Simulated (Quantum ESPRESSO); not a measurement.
# MgTe (Fm-3m) in Quantum ESPRESSO: further runs

One crystal, MgTe, is run at these levels: PBE, HSE06; tasks: single point.

All numbers are computed with Quantum ESPRESSO 7.5; they aren't measurements. Logs are shortened: lines on timing, memory, paths and dates and some standing lists are left out, and cuts for length are marked.

## Step 1: The structure

Symmetry: Fm-3m, No. 225, cubic system. The conventional cell has a = 5.945 Å, b = 5.945 Å, c = 5.945 Å, α = 90.00°, β = 90.00°, γ = 90.00°. Te (site symmetry m-3m) has 6 Mg at 2.97 Å as nearest neighbours. Around Mg (site symmetry m-3m) lie 6 Te at 2.97 Å.

The cell comes from a database or a generator and needn't be the stable form of this composition.

## Step 2: Single point, PBE

File pw.in:

```
&CONTROL
  calculation = 'scf'
  prefix = 'pwscf'
  outdir = './tmp'
  pseudo_dir = './pseudo'
  tprnfor = .true.
  tstress = .true.
  disk_io = 'nowf'
/
&SYSTEM
  ibrav = 0
  nat = 2
  ntyp = 2
  ecutwfc = 70
  nbnd = 20
  occupations = 'smearing'
  smearing = 'fd'
  degauss = 0.00367493
/
&ELECTRONS
  conv_thr = 4d-10
  electron_maxstep = 120
  mixing_beta = 0.5
/
ATOMIC_SPECIES
Te   127.6000 Te_ONCV_PBE-1.2.upf
Mg    24.3050 Mg_ONCV_PBE-1.2.upf
CELL_PARAMETERS angstrom
   0.0000000000    2.9723952200    2.9723952200
   2.9723952200    0.0000000000    2.9723952200
   2.9723952200    2.9723952200    0.0000000000
ATOMIC_POSITIONS crystal
Te     0.5000000000    0.5000000000    0.5000000000
Mg     0.0000000000    0.0000000000    0.0000000000
K_POINTS automatic
6 6 6 0 0 0
```

Potentials or basis: SG15 PBE 1.2.

Started as:

```sh
OMP_NUM_THREADS=1 mpirun -n 4 pw.x -nk 4 -in pw.in > pw.out
```

pw.out:

```text
This program is part of the open-source Quantum ESPRESSO suite
     for quantum simulation of materials; please cite
         "P. Giannozzi et al., J. Phys.:Condens. Matter 21 395502 (2009);
         "P. Giannozzi et al., J. Phys.:Condens. Matter 29 465901 (2017);
         "P. Giannozzi et al., J. Chem. Phys. 152 154105 (2020);
     in publications or presentations arising from this work. More details at

     Message from routine setup:
     using ibrav=0 with symmetry is DISCOURAGED, use correct ibrav instead

     K-points division:     npool     =       4
     Subspace diagonalization in iterative solution of the eigenvalue problem:
     a serial algorithm will be used

     G-vector sticks info
     --------------------
     sticks:   dense  smooth     PW     G-vecs:    dense   smooth      PW
     Sum        1213    1213    361                27941    27941    4477

     Using Slab Decomposition

     bravais-lattice index     =            0
     lattice parameter (alat)  =       7.9437  a.u.
     unit-cell volume          =     354.4429 (a.u.)^3
     number of atoms/cell      =            2
     number of atomic types    =            2
     number of electrons       =        26.00
     number of Kohn-Sham states=           20
     kinetic-energy cutoff     =      70.0000  Ry
     charge density cutoff     =     280.0000  Ry
     scf convergence threshold =      4.0E-10
     mixing beta               =       0.5000
     number of iterations used =            8  plain     mixing
     Exchange-correlation= PBE
                           (   1   4   3   4   0   0   0)

     celldm(1)=   7.943656  celldm(2)=   0.000000  celldm(3)=   0.000000
     celldm(4)=   0.000000  celldm(5)=   0.000000  celldm(6)=   0.000000

     crystal axes: (cart. coord. in units of alat)
               a(1) = (   0.000000   0.707107   0.707107 )
               a(2) = (   0.707107   0.000000   0.707107 )
               a(3) = (   0.707107   0.707107   0.000000 )

     reciprocal axes: (cart. coord. in units 2 pi/alat)
               b(1) = ( -0.707107  0.707107  0.707107 )
               b(2) = (  0.707107 -0.707107  0.707107 )
               b(3) = (  0.707107  0.707107 -0.707107 )

     PseudoPot. # 1 for Te read from file:
     Te_ONCV_PBE-1.2.upf
     Pseudo is Norm-conserving, Zval = 16.0
     Generated using ONCVPSP code by D. R. Hamann
     Using radial grid of  602 points,  6 beta functions with:
                l(1) =   0
                l(2) =   0
                l(3) =   1
                l(4) =   1
                l(5) =   2
                l(6) =   2

     PseudoPot. # 2 for Mg read from file:
     Mg_ONCV_PBE-1.2.upf
     Pseudo is Norm-conserving, Zval = 10.0
     Generated using ONCVPSP code by D. R. Hamann
     Using radial grid of  602 points,  4 beta functions with:
                l(1) =   0
                l(2) =   0
                l(3) =   1
                l(4) =   1

     atomic species   valence    mass     pseudopotential
     Te               16.00   127.60000     Te( 1.00)
     Mg               10.00    24.30500     Mg( 1.00)

     48 Sym. Ops., with inversion, found

   Cartesian axes

     site n.     atom                  positions (alat units)
         1        Te     tau(   1) = (   0.7071068   0.7071068   0.7071068  )
         2        Mg     tau(   2) = (   0.0000000   0.0000000   0.0000000  )

     number of k points=    16  Fermi-Dirac smearing, width (Ry)=  0.0037
                       cart. coord. in units 2pi/alat
        k(    1) = (   0.0000000   0.0000000   0.0000000), wk =   0.0092593
        k(    2) = (   0.1178511   0.1178511  -0.1178511), wk =   0.0740741
        k(    3) = (   0.2357023   0.2357023  -0.2357023), wk =   0.0740741
        k(    4) = (  -0.3535534  -0.3535534   0.3535534), wk =   0.0370370
        k(    5) = (   0.2357023   0.0000000  -0.0000000), wk =   0.0555556
        k(    6) = (   0.3535534   0.1178511  -0.1178511), wk =   0.2222222
        k(    7) = (  -0.2357023  -0.4714045   0.4714045), wk =   0.2222222
        k(    8) = (  -0.1178511  -0.3535534   0.3535534), wk =   0.2222222
        k(    9) = (   0.0000000  -0.2357023   0.2357023), wk =   0.1111111
        k(   10) = (   0.4714045   0.0000000  -0.0000000), wk =   0.0555556
        k(   11) = (  -0.1178511  -0.5892557   0.5892557), wk =   0.2222222
        k(   12) = (  -0.0000000  -0.4714045   0.4714045), wk =   0.1111111
        k(   13) = (  -0.7071068   0.0000000   0.0000000), wk =   0.0277778
        k(   14) = (  -0.2357023  -0.4714045   0.7071068), wk =   0.2222222
        k(   15) = (  -0.1178511  -0.3535534   0.5892557), wk =   0.2222222
        k(   16) = (  -0.7071068   0.2357023   0.0000000), wk =   0.1111111

     Dense  grid:    27941 G-vectors     FFT dimensions: (  45,  45,  45)

     Initial potential from superposition of free atoms

     starting charge      25.8958, renormalised to      26.0000
     Starting wfcs are random

     Self-consistent Calculation

     iteration #  1     ecut=    70.00 Ry     beta= 0.50
     Davidson diagonalization with overlap
     ethr =  1.00E-02,  avg # of iterations =  8.0

     Threshold (ethr) on eigenvalues was too large:
     Diagonalizing with lowered threshold

     Davidson diagonalization with overlap
     ethr =  1.87E-04,  avg # of iterations =  4.4

     total energy              =    -283.54918870 Ry
     estimated scf accuracy    <       0.04456705 Ry

     iteration #  2     ecut=    70.00 Ry     beta= 0.50
     Davidson diagonalization with overlap
     ethr =  1.71E-04,  avg # of iterations =  2.0

     total energy              =    -283.55287862 Ry
     estimated scf accuracy    <       0.00382116 Ry

     iteration #  3     ecut=    70.00 Ry     beta= 0.50
     Davidson diagonalization with overlap
     ethr =  1.47E-05,  avg # of iterations =  2.9

     total energy              =    -283.55322724 Ry
     estimated scf accuracy    <       0.00033307 Ry

     iteration #  4     ecut=    70.00 Ry     beta= 0.50
     Davidson diagonalization with overlap
     ethr =  1.28E-06,  avg # of iterations =  3.1

     total energy              =    -283.55326526 Ry
     estimated scf accuracy    <       0.00002399 Ry

     iteration #  5     ecut=    70.00 Ry     beta= 0.50
     Davidson diagonalization with overlap
     ethr =  9.23E-08,  avg # of iterations =  2.0

     total energy              =    -283.55326735 Ry
     estimated scf accuracy    <       0.00000041 Ry

     iteration #  6     ecut=    70.00 Ry     beta= 0.50
     Davidson diagonalization with overlap
     ethr =  1.59E-09,  avg # of iterations =  2.1

     total energy              =    -283.55326744 Ry
     estimated scf accuracy    <       0.00000004 Ry

     iteration #  7     ecut=    70.00 Ry     beta= 0.50
     Davidson diagonalization with overlap
     ethr =  1.50E-10,  avg # of iterations =  2.0

     total energy              =    -283.55326745 Ry
     estimated scf accuracy    <          1.2E-09 Ry

     iteration #  8     ecut=    70.00 Ry     beta= 0.50
     Davidson diagonalization with overlap
     ethr =  4.47E-12,  avg # of iterations =  2.0

     End of self-consistent calculation

          k = 0.0000 0.0000 0.0000 (  3479 PWs)   bands (ev):

   -67.6027 -34.3231 -34.3231 -34.3231 -27.2399 -27.2399 -27.2281 -27.2281
   -27.2281  -2.8927   8.5363   8.5363   8.5363  10.7133  14.5734  14.5734
    14.5734  16.8494  16.8495  17.2960

          k = 0.1179 0.1179-0.1179 (  3521 PWs)   bands (ev):

   -67.6030 -34.3234 -34.3232 -34.3232 -27.2398 -27.2398 -27.2279 -27.2277
   -27.2277  -2.6668   6.7279   8.3862   8.3862  11.8605  14.5148  14.5553
    14.5553  15.5971  15.5971  16.3353

          k = 0.2357 0.2357-0.2357 (  3488 PWs)   bands (ev):

   -67.6028 -34.3239 -34.3233 -34.3233 -27.2396 -27.2396 -27.2275 -27.2269
   -27.2269  -2.1150   4.6090   8.1352   8.1352  11.8672  13.4160  13.4160
    14.9995  16.9222  17.3766  17.3766

          k =-0.3536-0.3536 0.3536 (  3498 PWs)   bands (ev):

   -67.6028 -34.3241 -34.3234 -34.3234 -27.2395 -27.2395 -27.2273 -27.2265
   -27.2265  -1.7562   3.6902   8.0281   8.0281  11.7202  12.9887  12.9887
    14.6706  18.8789  19.8284  19.8284

          k = 0.2357 0.0000-0.0000 (  3515 PWs)   bands (ev):

   -67.6029 -34.3234 -34.3232 -34.3232 -27.2400 -27.2396 -27.2283 -27.2274
   -27.2274  -2.5929   6.8893   7.9322   7.9322  12.2306  13.3142  13.8658
    15.6636  15.6637  17.2389  17.7788

          k = 0.3536 0.1179-0.1179 (  3516 PWs)   bands (ev):

   -67.6029 -34.3238 -34.3234 -34.3233 -27.2400 -27.2393 -27.2281 -27.2267
   -27.2266  -2.1476   5.2822   7.5089   7.5814  11.6120  13.3552  14.2793
    15.0572  16.8059  18.2064  18.3497

          k =-0.2357-0.4714 0.4714 (  3521 PWs)   bands (ev):

   -67.6030 -34.3240 -34.3235 -34.3234 -27.2398 -27.2393 -27.2274 -27.2265
   -27.2262  -1.6860   4.0703   6.9244   7.6007  11.4591  13.4038  14.0037
    16.1079  16.7234  19.4100  19.9416

          k =-0.1179-0.3536 0.3536 (  3500 PWs)   bands (ev):

   -67.6028 -34.3240 -34.3235 -34.3234 -27.2397 -27.2394 -27.2272 -27.2267
   -27.2266  -1.8057   4.3433   6.6926   7.9783  12.0513  13.3565  13.5559
    16.1096  17.1477  17.4254  19.3079

          k = 0.0000-0.2357 0.2357 (  3513 PWs)   bands (ev):

   -67.6029 -34.3236 -34.3233 -34.3233 -27.2397 -27.2397 -27.2277 -27.2274
   -27.2270  -2.3283   5.6805   7.2227   8.4152  12.9314  13.5148  13.7763
    14.2910  15.4629  17.8089  18.2001

          k = 0.4714 0.0000-0.0000 (  3519 PWs)   bands (ev):

   -67.6029 -34.3239 -34.3234 -34.3234 -27.2404 -27.2390 -27.2287 -27.2260
   -27.2260  -1.8740   5.1794   7.0652   7.0652   9.9901  12.0764  16.8075
    17.4464  17.4464  18.3184  20.6583

          k =-0.1179-0.5893 0.5893 (  3485 PWs)   bands (ev):

   -67.6027 -34.3239 -34.3236 -34.3235 -27.2405 -27.2389 -27.2284 -27.2257
   -27.2256  -1.5189   4.6699   6.0424   6.9734   9.9833  12.7520  16.2996
    16.7482  18.7307  20.6741  20.8643

          k =-0.0000-0.4714 0.4714 (  3498 PWs)   bands (ev):

   -67.6028 -34.3238 -34.3238 -34.3235 -27.2401 -27.2391 -27.2274 -27.2263
   -27.2259  -1.4834   4.7537   5.2350   7.3541  10.7654  14.8328  14.8839
    16.5623  16.6836  18.1317  20.1514

          k =-0.7071 0.0000 0.0000 (  3490 PWs)   bands (ev):

   -67.6028 -34.3240 -34.3235 -34.3235 -27.2409 -27.2387 -27.2289 -27.2252
   -27.2252  -1.4188   4.4543   6.7227   6.7227   8.9701  11.6458  18.6447
    18.6447  19.2645  19.4708  22.1699

          k =-0.2357-0.4714 0.7071 (  3503 PWs)   bands (ev):

   -67.6028 -34.3239 -34.3235 -34.3235 -27.2401 -27.2391 -27.2279 -27.2264
   -27.2260  -1.7308   4.7928   6.2645   7.1852  11.4723  13.7029  13.7767
    16.3524  17.6512  19.4156  19.8053

          k =-0.1179-0.3536 0.5893 (  3518 PWs)   bands (ev):

   -67.6029 -34.3239 -34.3237 -34.3235 -27.2401 -27.2391 -27.2271 -27.2269
   -27.2256  -1.4832   4.5329   5.8104   6.7594  11.7226  13.2469  15.5170
    15.6938  17.5553  18.6621  20.9205

          k =-0.7071 0.2357 0.0000 (  3472 PWs)   bands (ev):

   -67.6026 -34.3239 -34.3236 -34.3236 -27.2405 -27.2389 -27.2280 -27.2262
   -27.2252  -1.3896   4.8474   5.8965   5.9652  10.8292  13.3387  15.0178
    16.8662  19.0394  20.1509  21.2028

     the Fermi energy is     8.7655 ev

!    total energy              =    -283.55326745 Ry
     estimated scf accuracy    <          2.1E-10 Ry
     smearing contrib. (-TS)   =      -0.00001969 Ry
     internal energy E=F+TS    =    -283.55324776 Ry

     The total energy is F=E-TS. E is the sum of the following terms:
     one-electron contribution =    -149.15789952 Ry
     hartree contribution      =      74.40905857 Ry
     xc contribution           =     -32.47176730 Ry
     ewald contribution        =    -176.33263950 Ry

     convergence has been achieved in   8 iterations

     Forces acting on atoms (cartesian axes, Ry/au):

     atom    1 type  1   force =     0.00000000   -0.00000000    0.00000000
     atom    2 type  2   force =    -0.00000000    0.00000000   -0.00000000

     Total force =     0.000000     Total SCF correction =     0.000000

     Computing stress (Cartesian axis) and pressure

          total   stress  (Ry/bohr**3)                   (kbar)     P=        5.87
   0.00003992   0.00000000   0.00000000            5.87        0.00        0.00
   0.00000000   0.00003992   0.00000000            0.00        5.87        0.00
   0.00000000  -0.00000000   0.00003992            0.00       -0.00        5.87

=------------------------------------------------------------------------------=
   JOB DONE.
=------------------------------------------------------------------------------=
```

It took 5.4 s on 4 MPI ranks of Arm Neoverse V2, shared host; peak memory 0.28 GiB.

What came out:

```yaml
Free_energy: -3857.9387 eV
Pressure: 0.6 GPa
Band_gap_on_the_k_mesh: 0.43 eV, indirect (least direct gap 2.18 eV)
```

Levels at points of the mesh, in eV from the valence-band top:
```csv
k point,band 11,band 12,band 13,band 14,band 15,band 16
"(0.00, 0.00, 0.00)",0.00,0.00,0.00,2.18,6.04,6.04
"(0.00, 0.00, -0.50)",-4.85,-0.51,-0.51,3.18,4.45,4.45
"(0.00, -0.50, -0.50)",-4.08,-1.81,-1.81,0.43,3.11,10.11
```

Caveat: spin-orbit coupling is left out, which moves the levels of the heavy elements.

[end of part 1 of 2]
